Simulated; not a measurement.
# What DFT gives for CsCSN

```xyz
16
Lattice="8.0628 0.0000 0.0000 0.0000 6.3993 0.0000 0.0000 0.0000 8.4206" Properties=species:S:1:pos:R:3 pbc="T T T"
Cs    1.4029    1.5998    0.8926
Cs    2.6285    4.7995    5.1029
Cs    5.4343    1.5998    3.3177
Cs    6.6599    4.7995    7.5280
C     1.3868    1.5998    4.7071
C     2.6446    4.7995    0.4968
C     5.4182    1.5998    7.9238
C     6.6760    4.7995    3.7135
N     2.2576    1.5998    3.9745
N     1.7738    4.7995    8.1848
N     6.2890    1.5998    0.2358
N     5.8052    4.7995    4.4461
S     0.1564    1.5998    5.8018
S     3.8750    4.7995    1.5915
S     4.1878    1.5998    6.8291
S     7.9064    4.7995    2.6188
```

Single point with r2SCAN, no spin polarisation. Cutoff 500 eV, PAW datasets, 3×4×3 Γ-centred k mesh, fermi-dirac filling (width 0.1 eV).

Formation energy: -0.54 eV an atom against the elements' usual phases (free molecules for gases, crystals otherwise, with no correction for O₂ or N₂), so it is bound against them; other compounds may still compete. Relaxing would lower it.
Electronic structure: The gap on the k mesh is 4.99 eV; the mesh may miss the band edges, so the true gap of this level can be smaller.
Stress: The pressure is 2.1 GPa (compression positive), so with the atoms held at these fractions the cell would first expand; the forces are large, so a full relaxation may end otherwise. The principal stresses -0.4, 2.8, 4.0 GPa differ, so its shape would change too.
Forces: The largest is on C5 (and as large on other atoms): 4.83 eV/Å, components (-3.66, 0.00, 3.15). It makes 179° with the line to a nearest neighbour, N9 at 1.14 Å, pointing away from it.

Origin: a database entry at a rescaled volume. Caveats: an odd or shifted mesh can miss the band edges, so this level's true gap may be smaller; forces this large suggest misplaced atoms in the database entry; atoms or cell far from equilibrium.

The run behind this (16 atoms in its input) took 3.2 min on one thread (processor not recorded). The program was a development build.
